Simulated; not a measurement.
# LaMg: the cost of one run

Program: an electronic-structure code. These are calculated values, not measurements.

1 further run of the same task is left out (it didn't finish).

### 1 The structure to begin with

Symmetry: Pm-3m, No. 221, cubic system. Conventional cell: a = 3.965 Å, b = 3.965 Å, c = 3.965 Å, α = 90.00°, β = 90.00°, γ = 90.00°. La (site symmetry m-3m) has 8 Mg at 3.43 Å as nearest neighbours. Mg (site symmetry m-3m) is surrounded by 8 La at 3.43 Å.

As a file:

```xyz
2
Lattice="3.9650 0.0000 0.0000 0.0000 3.9650 0.0000 0.0000 0.0000 3.9650" Properties=species:S:1:pos:R:3 pbc="T T T"
La    1.9825    1.9825    1.9825
Mg    0.0000    0.0000    0.0000
```

Cartesian axes are those of the input's lattice vectors. The structure goes back to a database entry.

### 2 Cell and atoms relaxed, PAW

input.yaml reads:

```yaml
crystal:
  lattice:
    - [3.965, 0.0, 0.0]
    - [0.0, 3.965, 0.0]
    - [0.0, 0.0, 3.965]
  atoms:
    - { symbol: La, position: [0.5, 0.5, 0.5] }
    - { symbol: Mg, position: [0.0, 0.0, 0.0] }
kpoints:
  mp_grid: { grid: [8, 8, 8] }
scf:
  occupations: { method: fermi_dirac, width: 0.1 }
hamiltonian:
  xc: lda
  pseudopotentials: { kind: paw }
relax:
  f_tol: 0.002
  max_steps: 80
  cell: {}
output:
  forces: true
  stress: true
```

The run is started by

```
$ dft run input.yaml --threads 1 --pin off --max-ram 3072MiB --backend cpu --events-out ev --progress --plain --runs-dir out
```

What time and memory should one allow on 1 thread of Arm Neoverse V2, shared host?

About 6.1 s, with a peak of 0.33 GiB.
